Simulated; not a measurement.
Crystal: Nb2AsC.

```
Nb As C
1.0
     3.35724    0.00000    0.00000
    -1.67862    2.90746    0.00000
     0.00000    0.00000   11.93196
Nb As C
4 2 2
Direct
  0.33333 0.66667 0.09467
  0.66667 0.33333 0.59467
  0.66667 0.33333 0.90533
  0.33333 0.66667 0.40533
  0.33333 0.66667 0.75000
  0.66667 0.33333 0.25000
  0.00000 0.00000 0.00000
  0.00000 0.00000 0.50000
```

The cell comes from a database or a generator and needn't be the stable form of this composition.

Base run:

- Program: an electronic-structure code
- Functional: PBEsol
- Potentials or basis: built-in PAW
- Cutoff: 420 eV (not typed: the program's choice for these potentials)
- k mesh: 9 × 9 × 3
- Occupations: fermi-dirac, width 0.05 eV
- Spin: no spin polarisation
- Hubbard terms: Nb d U = 1 eV

Its results: band gap on the k mesh none (metal or under the smearing width); pressure -7.5 GPa; largest force 0.380 eV/Å.

Task: The run is repeated on the same cell with these changes: hubbard terms from Nb d U = 1 eV to Nb d U = 8 eV. What comes out?

Result: Band gap on the k mesh none (metal or under the smearing width); pressure -2.3 GPa; largest force 0.436 eV/Å.

Caveats: U without spin polarisation on a metal has little footing; the PAW data sets come from PBE, with cores solved anew for the run's functional, which leaves a small shift of forces and pressure; the U is typed as a test and isn't derived for this compound.

Timing: of two timed runs behind this (PBEsol+U band structure; inputs of 8 atoms), the shorter took 9.8 s of wall time and the longer 10 s, on 4 threads of Arm Neoverse V2. Launch command: `dft run input.yaml --threads 4 --pin off --max-ram 11264MiB --backend cpu --events-out ev --progress --plain --runs-dir out`. The hosts were shared, so the times are rough. The program was a development build.
